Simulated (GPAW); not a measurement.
Runs of GPAW 26.7.0 on TaRu. It takes space group Cmmm (No. 65, orthorhombic). The conventional cell has a = 3.308 Å, b = 4.683 Å, c = 4.162 Å, α = 90.00°, β = 90.00°, γ = 90.00°. Ta (site symmetry mmm) is surrounded by 4 Ru at 2.66 Å and 4 Ta at 2.87 Å. Around Ru (site symmetry mmm) lie 4 Ta at 2.66 Å and 4 Ru at 2.87 Å. The cell comes from a database or a generator and needn't be the stable form of this composition.

| task | level | potentials or basis | k mesh | smearing | band path | band points | gap on the mesh (eV) | pressure (GPa) |
| --- | --- | --- | --- | --- | --- | --- | --- | --- |
| single point | PBEsol | PAW data sets generated in the run's folder for this functional, pw | 10 × 10 × 7 | fermi-dirac 0.05 eV | - | - | none | -8.6 |
| band structure | LDA | the program's PAW data sets (release 1.2.1) made for this functional, pw | 8 × 8 × 5 | fermi-dirac 0.05 eV | GXSRAZGYX1A1TY,ZT | 60 | - | -14.2 |
| band structure | PBEsol | PAW data sets generated in the run's folder for this functional, pw | 8 × 8 × 5 | fermi-dirac 0.05 eV | GXSRAZGYX1A1TY,ZT | 60 | - | (a) |
| single point | PBEsol | PAW data sets generated in the run's folder for this functional, pw | 10 × 10 × 7 | gaussian 0.1 eV | - | - | none | -8.6 |

Alike in all rows: no spin polarisation; cell as given; cutoff (eV) 600.

**Question.** Fill in the values left out.

**Answer.** (a) -8.5.

A k mesh can miss the band edges, and the runs leave out spin-orbit coupling on Ru, Ta.

A gap of «none» marks a metal or a gap under the smearing width.

Not every run made on this cell is shown here.

Wall times with 2 atoms in the input: LDA band structure, 63 s; PBEsol band structure, 70 s; PBEsol single point (2 runs), 89 to 96 s each. They ran on one thread of Arm Neoverse V1. This isn't a like-for-like benchmark. The hosts were shared, so the times are rough.
